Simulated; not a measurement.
**HgTe: random displacements**

All numbers below come from an electronic-structure code, DFT r2SCAN, scalar-relativistic, plane waves, PAW. Cutoff 500 eV, Γ-centred 12×12×8 k-points, Gaussian smearing of 0.15 eV. Spin–orbit coupling is left out, which can shift energies with elements as heavy as these. No spin polarisation. Energies are free energies at this smearing, counted from the undisturbed cell; pressure is positive in compression.

The starting cell (relaxed at this level; this form isn't the usual structure):

```xyz
4
Lattice="2.9535 -3.3921 0.0000 2.9535 3.3921 0.0000 0.0000 0.0000 5.8547" Properties=species:S:1:pos:R:3 pbc="T T T"
Hg    2.9535    1.1972    4.3910
Hg    2.9535   -1.1972    1.4637
Te    2.9535   -1.8321    4.3910
Te    2.9535    1.8321    1.4637
```

After a displacement of all atoms with no net shift and a strain of the cell, the run gives ΔE = 167.0 meV/atom; stress (xx, yy, zz, yz, xz, xy; compression positive) (1.42, 0.36, 9.95, 2.70, 0.78, 1.09) GPa.

```csv
atom,Fx (eV/Å),Fy,Fz
Hg1,0.288,-0.180,-0.878
Hg2,0.052,0.559,2.674
Te3,-0.320,-0.496,-3.024
Te4,-0.019,0.116,1.227
```

Question: Which displacements (Å, in the unstrained cell) and strain were applied?

Answer:
```csv
atom,ux,uy,uz
Hg1,-0.15,0.01,0.11
Hg2,0.05,-0.07,-0.21
Te3,0.02,0.03,0.15
Te4,0.08,0.03,-0.05
```
Strain (Voigt, engineering shear): (0.0061, 0.0474, -0.0439, 0.0050, -0.0380, -0.1410).

Cost: 1 run of about 2.6 core-minutes, on AMD EPYC 9R45 (Zen 5) (shared hosts).